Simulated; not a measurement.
# GeBr4: gradients and densities at the nuclei

What field gradients would nuclear probes meet in GeBr4? The gradients are computed first, then checked by further runs. The cell is a computed entry of the Materials Project. Planned: a single point, then r2SCAN, then a check of preconditioner.

Method: DFT, PBE, plane-wave PAW, default files, scalar-relativistic, as far as a step names no other.

### Step 1. Starting point

The structure is monoclinic, space group P2_1/c (No. 14). The conventional cell has a = 10.426 Å, b = 6.884 Å, c = 10.626 Å, α = 90.00°, β = 102.77°, γ = 90.00°. Ge (site symmetry 1) is surrounded by 4 Br at 2.28 Å. Around Br (site symmetry 1) lie 1 Ge at 2.28 Å.

Structure file:

```cif
data_structure
_symmetry_space_group_name_H-M 'P 1'
_symmetry_Int_Tables_number 1
_cell_length_a 10.4263
_cell_length_b 6.8839
_cell_length_c 10.6255
_cell_angle_alpha 90.000
_cell_angle_beta 102.772
_cell_angle_gamma 90.000
_cell_volume 743.77
loop_
_atom_site_label
_atom_site_type_symbol
_atom_site_fract_x
_atom_site_fract_y
_atom_site_fract_z
_atom_site_occupancy
Ge1 Ge 0.25036 0.07146 0.14157 1
Ge2 Ge 0.25036 0.42854 0.64157 1
Ge3 Ge 0.74964 0.57146 0.35843 1
Ge4 Ge 0.74964 0.92854 0.85843 1
Br1 Br 0.42824 0.06710 0.31133 1
Br2 Br 0.42824 0.43290 0.81133 1
Br3 Br 0.69844 0.08670 0.02946 1
Br4 Br 0.57176 0.56710 0.18867 1
Br5 Br 0.80727 0.61480 0.91396 1
Br6 Br 0.57176 0.93290 0.68867 1
Br7 Br 0.07765 0.58185 0.69895 1
Br8 Br 0.19273 0.11480 0.58604 1
Br9 Br 0.69844 0.41330 0.52946 1
Br10 Br 0.19273 0.38520 0.08604 1
Br11 Br 0.80727 0.88520 0.41396 1
Br12 Br 0.92235 0.41815 0.30105 1
Br13 Br 0.07765 0.91815 0.19895 1
Br14 Br 0.92235 0.08185 0.80105 1
Br15 Br 0.30156 0.91330 0.97054 1
Br16 Br 0.30156 0.58670 0.47054 1
```

### Step 2. Gradients at the starting positions

The input, input.yaml:

```yaml
crystal:
  lattice:
    - [10.4263008847, 0.0, 0.0]
    - [0.0, 6.88393736, 0.0]
    - [-2.3490439748, 0.0, 10.3626178718]
  atoms:
    - { symbol: Ge, position: [0.2503571, 0.0714581, 0.14157311] }
    - { symbol: Ge, position: [0.2503571, 0.4285419, 0.64157311] }
    - { symbol: Ge, position: [0.7496429, 0.5714581, 0.35842689] }
    - { symbol: Ge, position: [0.7496429, 0.9285419, 0.85842689] }
    - { symbol: Br, position: [0.42824346, 0.06709768, 0.31132751] }
    - { symbol: Br, position: [0.42824346, 0.43290232, 0.81132751] }
    - { symbol: Br, position: [0.69843692, 0.08670397, 0.029463] }
    - { symbol: Br, position: [0.57175654, 0.56709768, 0.18867249] }
    - { symbol: Br, position: [0.80727053, 0.61479625, 0.91395729] }
    - { symbol: Br, position: [0.57175654, 0.93290232, 0.68867249] }
    - { symbol: Br, position: [0.07764852, 0.58184567, 0.69895299] }
    - { symbol: Br, position: [0.19272947, 0.11479625, 0.58604271] }
    - { symbol: Br, position: [0.69843692, 0.41329603, 0.529463] }
    - { symbol: Br, position: [0.19272947, 0.38520375, 0.08604271] }
    - { symbol: Br, position: [0.80727053, 0.88520375, 0.41395729] }
    - { symbol: Br, position: [0.92235148, 0.41815433, 0.30104701] }
    - { symbol: Br, position: [0.07764852, 0.91815433, 0.19895299] }
    - { symbol: Br, position: [0.92235148, 0.08184567, 0.80104701] }
    - { symbol: Br, position: [0.30156308, 0.91329603, 0.970537] }
    - { symbol: Br, position: [0.30156308, 0.58670397, 0.470537] }
kpoints:
  mp_grid: { grid: [3, 4, 3] }
scf:
  occupations: { method: fermi_dirac, width: 0.02 }
hamiltonian:
  xc: pbe
  pseudopotentials: { kind: paw }
output:
  forces: true
  stress: true
  populations: true
  efg:
    quadrupole_moments_barn: { Ge: -0.196, Br: 0.2579 }
    contact_densities: true
  write_density: true
  write_potential: true
  elf: true
  volumetric_format: npy
```

On the command line:

```console
dft run input.yaml --threads 1 --pin off --max-ram 3072MiB --backend cpu --events-out ev --progress --plain --runs-dir out
```

The program printed:

```text
Warning: RAYON_NUM_THREADS=1 ignored (pool sized by the plan → 1); use --threads N
Engine: dft, aarch64-unknown-linux-gnu
Pseudopotentials: kind: paw
Pseudopotential: Ge, paw, valence charge 14, recommended cutoff 420 eV (normal), Ge.paw
Pseudopotential: Br, paw, valence charge 7, recommended cutoff 420 eV (normal), Br.paw
Functional definition: PBE
  parameter kappa = 0.804
  parameter beta = 0.06672455060314922
  exchange = pbe_x(kappa = kappa, mu = beta*pi^2/3)
  correlation = pbe_c(beta = beta)
Crystal: 20 atoms, lattice volume = 743.767 Å³
Basis set: ecut = 420 eV, 14547 PW (Γ), exchange–correlation on 144×96×144 points (8 copies of the dense FFT grid, shifted against one another)
Bands: 104, of which v1, the nominal top of the filled ones, is band 84 counted from 1 (83 counted from 0)
Symmetry: 4 space group operations
Space group: P21/c (ITA 14), of the structure as read, at distance tolerance 9.1e-5 Å
k-points: 15 of 36
Non-local potential: Ge, projectors of the file, l = 0: 2, l = 1: 2, l = 2: 3, l = 3: 1
Non-local potential: Br, projectors of the file, l = 0: 2, l = 1: 2, l = 2: 2
PAW form: soft (Blöchl's): semilocal exchange-correlation on the pseudo side does not see the compensation charge
PAW one-centre angular grid: Ge, 590 points (default); XC on 64 Gauss nodes
PAW one-centre angular grid: Br, 110 points (default); XC on 64 Gauss nodes
Initial density: superposition of atomic densities (neutral atoms: chi_scale 0, normalization atom), corrected by the library's trained network
Initial wavefunctions: pseudopotential atomic-orbital guess
Functional: x = pbe(κ = 0.804, μ = 0.2195149727645171), c = pbe(β = 0.06672455060314922)
SCF iter   1: F=—  HF=-61723.149569 eV  |F-HF|=—  |Δ(HF+E_count)|=         —  Δρ=8.72e-4  dr2=6.62e-3  ethr=1.77e-3  ⟨swp⟩=7.0  Hψ=6871  notcnv=0  defer=40
preconditioner: auto → Resta (q_TF=auto, 2.129 Å⁻¹)  ε∞=3.2  [insulator: Δε(μ)=2.999 eV  Ē_g=10.499 eV  σ=0.020 eV  W_gap=1.00  n_scr=124 (ndim 8)  ℏωp=15.4 eV  f_vac=0.101  D(μ)=0.00/eV (n_scr^D=0)  ε∞_Penn≈3.2]
SCF iter   2: F=—  HF=-61723.166037 eV  |F-HF|=—  |Δ(HF+E_count)|=   1.65e-2  Δρ=4.74e-4  dr2=2.01e-3  ethr=3.94e-6  ⟨swp⟩=3.0  Hψ=3795  notcnv=0  defer=234
SCF iter   3: F=—  HF=-61723.166146 eV  |F-HF|=—  |Δ(HF+E_count)|=   1.09e-4  Δρ=2.49e-4  dr2=3.99e-4  ethr=1.20e-6  ⟨swp⟩=3.0  Hψ=2220  notcnv=0  defer=234
SCF iter   4: F=—  HF=-61723.166503 eV  |F-HF|=—  |Δ(HF+E_count)|=   3.57e-4  Δρ=4.31e-5  dr2=2.77e-5  ethr=2.37e-7  ⟨swp⟩=2.0  Hψ=2108  notcnv=0  defer=234
SCF iter   5: F=—  HF=-61723.166946 eV  |F-HF|=—  |Δ(HF+E_count)|=   4.42e-4  Δρ=2.29e-5  dr2=5.97e-6  ethr=1.65e-8  ⟨swp⟩=2.0  Hψ=1995  notcnv=0  defer=234
SCF iter   6: F=—  HF=-61723.166945 eV  |F-HF|=—  |Δ(HF+E_count)|=   3.43e-7  Δρ=1.04e-5  dr2=1.88e-6  ethr=3.56e-9  ⟨swp⟩=2.4  Hψ=2351  notcnv=0  defer=234
SCF iter   7: F=—  HF=-61723.166945 eV  |F-HF|=—  |Δ(HF+E_count)|=   3.82e-7  Δρ=3.55e-6  dr2=1.19e-7  ethr=1.12e-9  ⟨swp⟩=2.0  Hψ=2449  notcnv=0  defer=234
SCF iter   8: F=-61723.166945 eV  HF=-61723.166945 eV  |F-HF|=4.66e-9  |Δ(HF+E_count)|=   6.64e-9  Δρ=8.73e-7  dr2=1.05e-8  ethr=5.95e-11  ⟨swp⟩=19.0  Hψ=12817  notcnv=0
SCF 1 converged in 8 iterations: F = -61723.166945 eV  dr2 = 1.05e-8
SCF converged after 8 iterations
Free energy (F): -61723.166945 eV
Harris-Foulkes:  -61723.166945 eV  (|F-HF|=4.66e-9)
Internal energy: -61723.166945 eV  (E = F + TS)
E sigma→0 (E₀):  -61723.166945 eV
Fermi energy:    1.846705 eV
--- Per-component energies (eV) ---
  E_band       = -1514.218040
  E_kinetic    = 2565.025571
  E_local      = -18345.820116  (includes V_loc(G=0)·N_el)
  E_nonlocal   = 2811.909830
  E_hartree    = 7403.303976
  E_xc         = -4518.753712
  E_vxc        = -1895.319540  (∫ρ·V_xc dr)
  E_paw        = -44038.912367  (= ΣΔE_a)
  E_vpaw       = -1456.631015  (= ΣTr[D̂ρ^β])
  E_aug_tail   = 0.001069  (compensation charges beyond the density's cutoff)
  E_ewald      = -7599.921196
  E_smearing   = -0.000000  (= −TS)
  E_closure    = 0.000000  (closes the sum)
  Σ components = -61723.166945   (vs F -61723.166945, Δ=0.00e0)
--- Forces (eV/Å), atoms counted from 1 ---
  atom   1  Ge     0.00847719     0.00602819     0.01124668
  atom   2  Ge     0.00847719    -0.00602819     0.01124668
  atom   3  Ge    -0.00847719     0.00602819    -0.01124668
  atom   4  Ge    -0.00847719    -0.00602819    -0.01124668
  atom   5  Br     0.18578784    -0.00175624     0.22848269
  atom   6  Br     0.18578784     0.00175624     0.22848269
  atom   7  Br    -0.13424042     0.14502491     0.24537188
  atom   8  Br    -0.18578784    -0.00175624    -0.22848269
  atom   9  Br     0.05969200    -0.28995365     0.07318709
  atom  10  Br    -0.18578784     0.00175624    -0.22848269
  atom  11  Br    -0.25756948     0.14421710     0.09220282
  atom  12  Br    -0.05969200    -0.28995365    -0.07318709
  atom  13  Br    -0.13424042    -0.14502491     0.24537188
  atom  14  Br    -0.05969200     0.28995365    -0.07318709
  atom  15  Br     0.05969200     0.28995365     0.07318709
  atom  16  Br     0.25756948    -0.14421710    -0.09220282
  atom  17  Br    -0.25756948    -0.14421710     0.09220282
  atom  18  Br     0.25756948     0.14421710    -0.09220282
  atom  19  Br     0.13424042    -0.14502491    -0.24537188
  atom  20  Br     0.13424042     0.14502491    -0.24537188
  max |Σ_I F_I| component: 1.11e-16 eV/Å
--- Stress (GPa, compression-positive) ---
        1.443544       0.000000      -0.014813
        0.000000       1.438171       0.000000
       -0.014813       0.000000       1.435924
  P = ⅓ Tr σ = 1.4392 GPa (14.392 kbar)
--- PAW observables at the nuclei: V_zz in 10²¹ V/m², potentials from the cell's mean, atoms counted from 1 ---
  atom   1  Ge V_zz =    -0.152038   η = 0.4076   by run symmetry: allowed   C_q = +0.7205 MHz
            electrostatic potential = -4313.899987 V   contact ρ = 210238.848337 e/Å³
  atom   2  Ge V_zz =    -0.152038   η = 0.4076   by run symmetry: allowed   C_q = +0.7205 MHz
            electrostatic potential = -4313.899987 V   contact ρ = 210238.848337 e/Å³
  atom   3  Ge V_zz =    -0.152038   η = 0.4076   by run symmetry: allowed   C_q = +0.7205 MHz
            electrostatic potential = -4313.899987 V   contact ρ = 210238.848337 e/Å³
  atom   4  Ge V_zz =    -0.152038   η = 0.4076   by run symmetry: allowed   C_q = +0.7205 MHz
            electrostatic potential = -4313.899987 V   contact ρ = 210238.848337 e/Å³
  atom   5  Br V_zz =   +59.365954   η = 0.0249   by run symmetry: allowed   C_q = +370.2057 MHz
            electrostatic potential = -4903.309741 V   contact ρ = 293247.769958 e/Å³
  atom   6  Br V_zz =   +59.365954   η = 0.0249   by run symmetry: allowed   C_q = +370.2057 MHz
            electrostatic potential = -4903.309741 V   contact ρ = 293247.769958 e/Å³
  atom   7  Br V_zz =   +59.280480   η = 0.0227   by run symmetry: allowed   C_q = +369.6727 MHz
            electrostatic potential = -4903.311000 V   contact ρ = 293247.855841 e/Å³
  atom   8  Br V_zz =   +59.365954   η = 0.0249   by run symmetry: allowed   C_q = +370.2057 MHz
            electrostatic potential = -4903.309741 V   contact ρ = 293247.769958 e/Å³
  atom   9  Br V_zz =   +59.043217   η = 0.0104   by run symmetry: allowed   C_q = +368.1932 MHz
            electrostatic potential = -4903.285817 V   contact ρ = 293247.852539 e/Å³
  atom  10  Br V_zz =   +59.365954   η = 0.0249   by run symmetry: allowed   C_q = +370.2057 MHz
            electrostatic potential = -4903.309741 V   contact ρ = 293247.769958 e/Å³
  atom  11  Br V_zz =   +58.667345   η = 0.0127   by run symmetry: allowed   C_q = +365.8492 MHz
            electrostatic potential = -4903.293805 V   contact ρ = 293247.958580 e/Å³
  atom  12  Br V_zz =   +59.043217   η = 0.0104   by run symmetry: allowed   C_q = +368.1932 MHz
            electrostatic potential = -4903.285817 V   contact ρ = 293247.852539 e/Å³
  atom  13  Br V_zz =   +59.280480   η = 0.0227   by run symmetry: allowed   C_q = +369.6727 MHz
            electrostatic potential = -4903.311000 V   contact ρ = 293247.855841 e/Å³
  atom  14  Br V_zz =   +59.043217   η = 0.0104   by run symmetry: allowed   C_q = +368.1932 MHz
            electrostatic potential = -4903.285817 V   contact ρ = 293247.852539 e/Å³
  atom  15  Br V_zz =   +59.043217   η = 0.0104   by run symmetry: allowed   C_q = +368.1932 MHz
            electrostatic potential = -4903.285817 V   contact ρ = 293247.852539 e/Å³
  atom  16  Br V_zz =   +58.667345   η = 0.0127   by run symmetry: allowed   C_q = +365.8492 MHz
            electrostatic potential = -4903.293805 V   contact ρ = 293247.958580 e/Å³
  atom  17  Br V_zz =   +58.667345   η = 0.0127   by run symmetry: allowed   C_q = +365.8492 MHz
            electrostatic potential = -4903.293805 V   contact ρ = 293247.958580 e/Å³
  atom  18  Br V_zz =   +58.667345   η = 0.0127   by run symmetry: allowed   C_q = +365.8492 MHz
            electrostatic potential = -4903.293805 V   contact ρ = 293247.958580 e/Å³
  atom  19  Br V_zz =   +59.280480   η = 0.0227   by run symmetry: allowed   C_q = +369.6727 MHz
            electrostatic potential = -4903.311000 V   contact ρ = 293247.855841 e/Å³
  atom  20  Br V_zz =   +59.280480   η = 0.0227   by run symmetry: allowed   C_q = +369.6727 MHz
            electrostatic potential = -4903.311000 V   contact ρ = 293247.855841 e/Å³
--- Band table (eV; the first three rows and the last of 15) ---
  k-point 0: bands = ["-23.8416", "-23.8416", "-23.8416", "-23.8416", "-23.8406", "-23.8405", "-23.8405", "-23.8405", "-23.8405", "-23.8405", "-23.8405", "-23.8405", "-23.7871", "-23.7871", "-23.7871", "-23.7871", "-23.7863", "-23.7863", "-23.7863", "-23.7863", "-13.9784", "-13.8577", "-13.8537", "-13.8345", "-12.9841", "-12.9638", "-12.9606", "-12.9251", "-12.9194", "-12.9029", "-12.8868", "-12.8859", "-12.8812", "-12.8656", "-12.8585", "-12.8554", "-6.7728", "-6.6811", "-6.6699", "-6.6490", "-2.9863", "-2.8722", "-2.8326", "-2.7937", "-2.7911", "-2.7558", "-2.7211", "-2.6874", "-2.6681", "-2.6664", "-2.5783", "-2.4940", "-1.1253", "-1.0885", "-0.9774", "-0.9422", "-0.9397", "-0.8495", "-0.7972", "-0.7483", "-0.7132", "-0.5926", "-0.5206", "-0.4390", "-0.4282", "-0.3999", "-0.3575", "-0.3395", "-0.2778", "-0.2702", "-0.2292", "-0.0829", "-0.0788", "0.0326", "0.0560", "0.0674", "0.1095", "0.1251", "0.1442", "0.1581", "0.1702", "0.2362", "0.2431", "0.2806", "3.3279", "3.5311", "3.6133", "3.6424", "6.0486", "6.1231", "6.1383", "6.1582", "6.2112", "6.3006", "6.3407", "6.4487", "6.4544", "6.5652", "6.6078", "6.6323", "6.9292", "8.2316", "8.4865", "8.5803"]
  k-point 1: bands = ["-23.8416", "-23.8416", "-23.8416", "-23.8416", "-23.8406", "-23.8405", "-23.8405", "-23.8405", "-23.8405", "-23.8405", "-23.8405", "-23.8405", "-23.7871", "-23.7871", "-23.7871", "-23.7871", "-23.7863", "-23.7863", "-23.7863", "-23.7863", "-13.9534", "-13.8965", "-13.8461", "-13.8334", "-12.9746", "-12.9596", "-12.9451", "-12.9156", "-12.9143", "-12.9093", "-12.8906", "-12.8840", "-12.8799", "-12.8758", "-12.8713", "-12.8640", "-6.7508", "-6.7051", "-6.6640", "-6.6534", "-2.9579", "-2.8883", "-2.8558", "-2.8207", "-2.8015", "-2.7502", "-2.7067", "-2.7066", "-2.6492", "-2.6409", "-2.5658", "-2.5283", "-1.0662", "-1.0588", "-1.0280", "-0.9660", "-0.8953", "-0.8480", "-0.7524", "-0.7438", "-0.7063", "-0.5949", "-0.5701", "-0.5124", "-0.4171", "-0.3498", "-0.3170", "-0.2910", "-0.2779", "-0.2080", "-0.1264", "-0.1027", "-0.0762", "-0.0172", "0.0074", "0.0502", "0.0618", "0.1043", "0.1177", "0.1634", "0.1678", "0.1782", "0.2296", "0.2454", "3.4499", "3.5344", "3.6158", "3.6169", "6.0474", "6.0708", "6.1156", "6.1427", "6.2431", "6.3132", "6.3190", "6.3652", "6.3865", "6.5128", "6.6084", "6.7008", "7.2312", "7.8927", "8.4926", "8.7849"]
  k-point 2: bands = ["-23.8416", "-23.8416", "-23.8416", "-23.8416", "-23.8406", "-23.8405", "-23.8405", "-23.8405", "-23.8405", "-23.8405", "-23.8405", "-23.8405", "-23.7871", "-23.7871", "-23.7871", "-23.7871", "-23.7863", "-23.7863", "-23.7863", "-23.7863", "-13.9460", "-13.8453", "-13.8440", "-13.8392", "-12.9718", "-12.9687", "-12.9561", "-12.9395", "-12.9236", "-12.9162", "-12.9111", "-12.9039", "-12.8944", "-12.8648", "-12.8605", "-12.8567", "-6.7383", "-6.6691", "-6.6638", "-6.6455", "-2.9313", "-2.8535", "-2.8270", "-2.7729", "-2.7471", "-2.7332", "-2.7075", "-2.6989", "-2.6426", "-2.6388", "-2.6091", "-2.4948", "-1.1183", "-1.0884", "-1.0788", "-0.9856", "-0.9794", "-0.8742", "-0.7557", "-0.6812", "-0.6485", "-0.6378", "-0.5505", "-0.5198", "-0.5135", "-0.4309", "-0.3441", "-0.2737", "-0.2609", "-0.2416", "-0.1618", "-0.1016", "-0.0363", "-0.0163", "0.0004", "0.0556", "0.0835", "0.0908", "0.1334", "0.1542", "0.1744", "0.2038", "0.2476", "0.2624", "3.4558", "3.5087", "3.5888", "3.6349", "6.0289", "6.1022", "6.1356", "6.2030", "6.2261", "6.2907", "6.3117", "6.3516", "6.4102", "6.4734", "6.5083", "6.5725", "7.1744", "8.3269", "8.5801", "8.6849"]
  k-point 14: bands = ["-23.8416", "-23.8416", "-23.8416", "-23.8416", "-23.8405", "-23.8405", "-23.8405", "-23.8405", "-23.8405", "-23.8405", "-23.8405", "-23.8405", "-23.7871", "-23.7871", "-23.7871", "-23.7871", "-23.7863", "-23.7863", "-23.7863", "-23.7863", "-13.8723", "-13.8723", "-13.8388", "-13.8388", "-12.9877", "-12.9877", "-12.9691", "-12.9691", "-12.9159", "-12.9159", "-12.9104", "-12.9104", "-12.8752", "-12.8752", "-12.8650", "-12.8650", "-6.6732", "-6.6732", "-6.6600", "-6.6600", "-2.8453", "-2.8453", "-2.7687", "-2.7687", "-2.7498", "-2.7498", "-2.6887", "-2.6887", "-2.6064", "-2.6064", "-2.5626", "-2.5626", "-1.0755", "-1.0755", "-1.0299", "-1.0299", "-0.9452", "-0.9452", "-0.7981", "-0.7981", "-0.6952", "-0.6952", "-0.5938", "-0.5938", "-0.4462", "-0.4462", "-0.3662", "-0.3662", "-0.2066", "-0.2066", "-0.1132", "-0.1132", "-0.0440", "-0.0440", "0.0165", "0.0165", "0.0916", "0.0916", "0.1526", "0.1526", "0.2094", "0.2094", "0.2362", "0.2362", "3.5305", "3.5305", "3.6108", "3.6108", "6.0096", "6.0096", "6.0787", "6.0787", "6.2647", "6.2647", "6.3252", "6.3252", "6.3824", "6.3824", "6.4557", "6.4557", "8.1023", "8.1023", "8.5032", "8.5032"]
--- Löwdin populations: 20 sites ---
  site symbol       q [e]
     0     Ge     13.3899
     1     Ge     13.3899
     2     Ge     13.3899
     3     Ge     13.3899
     4     Br      7.0981
     5     Br      7.0981
     6     Br      7.0936
     7     Br      7.0981
     8     Br      7.0961
     9     Br      7.0981
    10     Br      7.0966
    11     Br      7.0961
    12     Br      7.0936
    13     Br      7.0961
    14     Br      7.0961
    15     Br      7.0966
    16     Br      7.0966
    17     Br      7.0966
    18     Br      7.0936
    19     Br      7.0936
  spilling = 0.005374 (of n_electrons = 168.000000)
```

Run time: 98 s. Hardware: 1 thread of Arm Neoverse V2, shared host; peak memory 1.3 GiB.

At the end: gap on the mesh 3.00 eV, largest force 0.315 eV/Å, pressure 1.4 GPa.

The printed gradients, by site:

| site | atoms | first shell | V_zz (10²¹ V/m²) | η | C_Q (MHz) |
| --- | --- | --- | --- | --- | --- |
| Ge | 1, 2, 3, 4 | 4 Br at 2.28 Å | -0.15 | 0.41 | 0.721 (⁷³Ge) |
| Br5 | 5, 6, 8, 10 | 1 Ge at 2.28 Å | 59.4 | 0.02 | 370 (⁸¹Br) |
| Br7 | 7, 13, 19, 20 | 1 Ge at 2.28 Å | 59.3 | 0.02 | 370 (⁸¹Br) |
| Br9 | 9, 12, 14, 15 | 1 Ge at 2.28 Å | 59.0 | 0.01 | 368 (⁸¹Br) |
| Br11 | 11, 16, 17, 18 | 1 Ge at 2.28 Å | 58.7 | 0.01 | 366 (⁸¹Br) |

V_zz is the principal component of the electric field gradient with the largest magnitude, η = (V_xx − V_yy)/V_zz and C_Q = eQV_zz/h. Quadrupole moments are those of Pyykkö's year-2017 table.

Direction of the V_zz axis (Cartesian unit vector):

| site | atom | x | y | z |
| --- | --- | --- | --- | --- |
| Ge | 1 | -0.62 | 0.64 | 0.46 |
| Br5 | 5 | 0.64 | -0.02 | 0.77 |
| Br7 | 7 | -0.41 | 0.48 | 0.77 |
| Br9 | 9 | -0.21 | 0.95 | -0.25 |
| Br11 | 11 | 0.85 | -0.46 | -0.26 |

Density in a lattice plane of the grid's cell (edges 10.43 and 10.63 Å, at 0.067 of the third edge), which holds Ge and Br.

Ten even steps from ' ' (0.00 e/Å³) to '@' (41.79 e/Å³):
```
                                                
                                                
                                                
                                                
                                                
                                                
                                                
                                                
                                                
                                                
                                                
                                                
                                                
                                                
                                                
                                                
          ..@@::                                
            ..                                  
                                                
                                                
```
Columns run along the first of these edges and rows up along the second, over one cell in 24 and 20 even steps from the bottom left corner. Atoms in the plane (fractional): Ge at (0.25, 0.14), Br at (0.43, 0.31), Br at (0.70, 0.03), Br at (0.92, 0.80).

ELF in the same plane.

Ten even steps from ' ' (0.00) to '@' (0.91):
```
++::    ::**%%@@@@%%++    ==%%@@%%%%##++....--++
@@##..  ::**%%%%%%++..      ::==++++==----**%%@@
@@%%--    --====::            ..::----==##%%++##
@@##::                  ::======--::--**%%--  ::
%%==    ::--::..      --##%%%%##++::..++%%%%**@@
++    **%%@@%%##--    ++@@@@@@@@**..  --%%@@@@%%
    **@@@@@@@@@@**    ++%%@@@@@@**..  ..==****::
  ==@@@@==::@@@@##    --**%%%%**::              
  **@@@@++**@@@@++      ..::::..                
  ==%%@@@@@@@@**                    ..------..  
  ..==**##**--    ==****==..      ::++**++==::  
              ..**@@@@@@%%++..    ==####**==..  
    ....      ==%%@@==::%%%%--    ==****++::    
..**##**--....++%%==  ..@@@@==    ::----..      
##@@@@##++----++%%%%**@@@@%%::                ..
%%@@%%##++--::--++######**::      ....        ++
%%%%##**==      ----....      --**%%%%##==    ++
****==----..  ::--::        ++%%@@@@@@@@##..  ::
........::--==++**++--    --%%@@==  **@@##..    
        ..==**##%%%%**    ++@@@@::  ##%%==      
```
Columns run along the first of these edges and rows up along the second, over one cell in 24 and 20 even steps from the bottom left corner. Atoms in the plane (fractional): Ge at (0.25, 0.14), Br at (0.43, 0.31), Br at (0.70, 0.03), Br at (0.92, 0.80).

Both are smooth fields of the valence electrons: close to the nuclei they are not physical.

The highest ELF values outside the cores: 0.92 beside Br, off the lines to its neighbours, 0.9 Å from Br; 0.81 in the shell around Br, 0.9 Å from Br.

(Part 1 of 3 ends here.)
